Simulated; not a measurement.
# YMn₂: levels along high-symmetry lines

```yaml
crystal:
  lattice:
    - [0.00000, 3.83000, 3.83000]
    - [3.83000, 0.00000, 3.83000]
    - [3.83000, 3.83000, 0.00000]
  atoms:
    - { symbol: Y, position: [0.50000, 0.50000, 0.50000] }
    - { symbol: Y, position: [0.75000, 0.75000, 0.75000] }
    - { symbol: Mn, position: [0.12500, 0.12500, 0.12500] }
    - { symbol: Mn, position: [0.62500, 0.12500, 0.12500] }
    - { symbol: Mn, position: [0.12500, 0.12500, 0.62500] }
    - { symbol: Mn, position: [0.12500, 0.62500, 0.12500] }
```

Atoms are numbered in the order listed.

The cell is COD entry 1538709, as deposited and not checked against the literature; nothing was relaxed.

Runs of this kind can end on a higher state of the open shell or of the magnetic order, so this needn't be the ground state of the method.

Method: DFT, PBE, all-electron LAPW, scalar-relativistic.

Sampling and basis: a Γ-centred 7×7×7 k mesh, Fermi–Dirac smearing of 0.03 eV, basis error target 0.5 meV/atom, spin-polarised from start moments Mn3 4, Mn4 4, Mn5 4, Mn6 4 μB, ending with a cell moment of 11.41 μB.

Points in fractions of the reciprocal vectors of this cell: Γ (0, 0, 0), X (0.5, 0, 0.5), U (0.625, 0.25, 0.625), K (0.375, 0.375, 0.75), L (0.5, 0.5, 0.5), W (0.5, 0.25, 0.75). The path joins them by straight lines in the order Γ–X–U–K–Γ–L–W–X; legs that retrace an earlier one aren't tabulated. Energies are in eV from the Fermi level.

Task: Metal or insulator at this level of theory?

Result: No gap opens: metallic or semimetallic.

Task: Tabulate bands 49 to 56 of the spin-down channel, counted from the lowest band of the run, along the path.

Result: 
```csv
k (1/Å),point,band 49,band 50,band 51,band 52,band 53,band 54,band 55,band 56
0.00,Γ,-0.56,-0.56,-0.48,-0.48,0.10,0.10,0.12,0.12
0.21,,-0.58,-0.58,-0.46,-0.20,-0.11,0.11,0.12,0.12
0.41,,-0.52,-0.52,-0.52,-0.38,0.00,0.03,0.03,0.12
0.62,,-0.69,-0.33,-0.33,-0.28,-0.25,-0.18,-0.18,0.06
0.82,X,-0.57,-0.57,-0.45,-0.45,-0.08,-0.08,-0.04,-0.04
0.89,,-0.57,-0.56,-0.46,-0.43,-0.07,-0.05,-0.04,-0.01
0.97,,-0.55,-0.54,-0.47,-0.38,-0.05,-0.03,0.02,0.07
1.04,,-0.52,-0.51,-0.49,-0.31,-0.02,-0.02,0.12,0.16
1.11,U,-0.51,-0.49,-0.47,-0.22,-0.01,0.01,0.22,0.23
1.24,,-0.58,-0.44,-0.40,-0.18,-0.01,0.02,0.18,0.24
1.36,,-0.61,-0.43,-0.36,-0.17,-0.03,0.06,0.13,0.24
1.49,,-0.58,-0.44,-0.40,-0.18,-0.01,0.02,0.18,0.24
1.61,K,-0.51,-0.49,-0.47,-0.22,-0.01,0.01,0.22,0.23
1.83,,-0.49,-0.40,-0.27,-0.04,-0.02,0.06,0.12,0.13
2.05,,-0.52,-0.29,-0.21,-0.20,-0.15,0.10,0.12,0.23
2.27,,-0.58,-0.50,-0.37,-0.17,-0.01,0.02,0.12,0.12
2.48,Γ,-0.56,-0.56,-0.48,-0.48,0.10,0.10,0.12,0.12
2.66,,-0.55,-0.55,-0.32,-0.32,0.05,0.08,0.08,0.12
2.84,,-0.47,-0.47,-0.13,-0.13,-0.04,0.11,0.11,0.16
3.02,,-0.37,-0.37,-0.17,-0.17,-0.08,0.19,0.20,0.20
3.19,L,-0.35,-0.27,-0.27,-0.25,-0.25,0.16,0.25,0.25
3.34,,-0.45,-0.31,-0.26,-0.17,-0.14,0.14,0.17,0.18
3.48,,-0.62,-0.35,-0.31,-0.12,-0.01,0.06,0.11,0.17
3.63,,-0.61,-0.43,-0.36,-0.17,-0.03,0.06,0.13,0.24
3.77,W,-0.53,-0.53,-0.28,-0.28,0.00,0.00,0.20,0.20
3.88,,-0.53,-0.53,-0.31,-0.31,-0.01,-0.01,0.18,0.18
3.98,,-0.54,-0.54,-0.38,-0.38,-0.02,-0.02,0.11,0.11
4.08,,-0.56,-0.56,-0.44,-0.44,-0.06,-0.06,0.00,0.00
4.18,X,-0.57,-0.57,-0.45,-0.45,-0.08,-0.08,-0.04,-0.04
```

Run time: the run behind this (6 atoms in its input) took 5.4 min (wall time) on 2 threads (processor not recorded). The program was a development build.
